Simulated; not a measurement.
**Sn on a Si site in SiO2**

Computed with a plane-wave PAW code (scalar-relativistic, PAW set soft_2): PBE, no spin polarisation, 420 eV cutoff, k-mesh 2×2×2 shifted by half a step.

The relaxed host crystal (Kohn–Sham gap 5.74 eV):

```
CELL_PARAMETERS angstrom
-2.51315 2.51315 3.68586
2.51315 -2.51315 3.68586
2.51315 2.51315 -3.68586
ATOMIC_POSITIONS crystal
Si 0.00000 0.00000 0.00000
Si 0.75000 0.25000 0.50000
O 0.37500 0.21748 0.34248
O 0.96748 0.62500 0.84248
O 0.78252 0.12500 0.15752
O 0.87500 0.03252 0.65752
```

Supercell of 24 atoms, rows of the matrix [[-1,1,0],[-1,-1,-2],[-1,-1,0]] times the cell vectors; Sn on a Si site at (0.000, 0.000, 0.000) in fractions of the cell above. Atoms are relaxed at the host's cell. The cell loses 1 of its 8 Si, so this is a heavily doped crystal.

Distances from the Sn atom (Å), by shell of the perfect crystal:

```
shell  perfect crystal  relaxed, charge 0
  4 O             1.63               1.94
 4 Si             3.12               3.20
```

```json
{"charge": "0", "gap of the cell on the mesh (eV)": "4.63", "carriers": "none in the bands"}
```

On this mesh the host's own supercell has a gap of 6.68 eV.

Formation energy of the neutral defect: 4.76 eV, taking atoms from and to the elements' standard states (no corrections for gases), so it belongs to those chemical potentials alone.

Relaxed cell at charge 0:

```
SiO2 Sn_Si charge 0
1.0
     5.0263   -5.0263    0.0000
    -5.0263   -5.0263    0.0000
     0.0000    0.0000   -7.3717
Sn Si O
1 7 16
Direct
  0.5000 0.5000 0.0000
  0.0000 0.5000 0.5248
  0.0000 0.0000 0.0000
  0.5000 0.0000 0.4752
  0.7672 0.2594 0.2615
  0.2594 0.2328 0.7385
  0.2328 0.7406 0.2615
  0.7406 0.7672 0.7385
  0.9287 0.3187 0.4075
  0.4512 0.2801 0.8505
  0.4252 0.8220 0.3550
  0.9058 0.8412 0.8719
  0.8412 0.0942 0.1281
  0.3187 0.0713 0.5925
  0.2801 0.5488 0.1495
  0.8220 0.5748 0.6450
  0.7199 0.4512 0.1495
  0.1780 0.4252 0.6450
  0.1588 0.9058 0.1281
  0.6813 0.9287 0.5925
  0.5748 0.1780 0.3550
  0.0942 0.1588 0.8719
  0.0713 0.6813 0.4075
  0.5488 0.7199 0.8505
```

Caveats: semilocal functionals make gaps too small, which shifts levels too; small supercell, so energies and levels can be off by tenths of an eV; the atoms kept the symmetry of the start, so a distorted state could lie lower.

Tin enters the silicon site as an isovalent substituent: both elements are in group 14, so Sn(IV) can replace Si(IV) without leaving carriers in the bands. Its larger size pushes the four oxygen neighbours out from 1.63 to 1.94 Å, whereas the silicon shell moves only from 3.12 to 3.20 Å. The framework therefore takes up the misfit mainly by closing the Sn–O–Si angles, which are much softer than the Si–O bonds.

On the same mesh, the gap falls from 6.68 to 4.63 eV. The likely reason is an empty antibonding state of Sn 5s and O 2p character below the silica conduction band, as the more diffuse Sn orbitals overlap less well with oxygen than those of Si. The formation energy of 4.76 eV probably reflects the loss of strong Si–O bonds in favour of weaker Sn–O bonds more than elastic strain. Whether the low-lying empty state would trap an electron remains open, since only the neutral cell was computed.

Time and hardware: 4 of the runs behind this (inputs of 6 to 24 atoms) took 0.76 to 8.3 s of wall time each, on 8 threads of Arm Neoverse V1. For example: PBE single point (24 atoms), 0.76 s; PBE cell relaxation (6 atoms), 7.4 s; PBE relaxation (24 atoms), 8.3 s. Launch command: `dft run input.yaml --threads 8 --pin off --max-ram 16384MiB --backend cpu --events-out ev --progress --plain --runs-dir out`. The times give a sense of scale, and aren't a controlled comparison. The machines were shared, so the times are rough. The program was a development build.
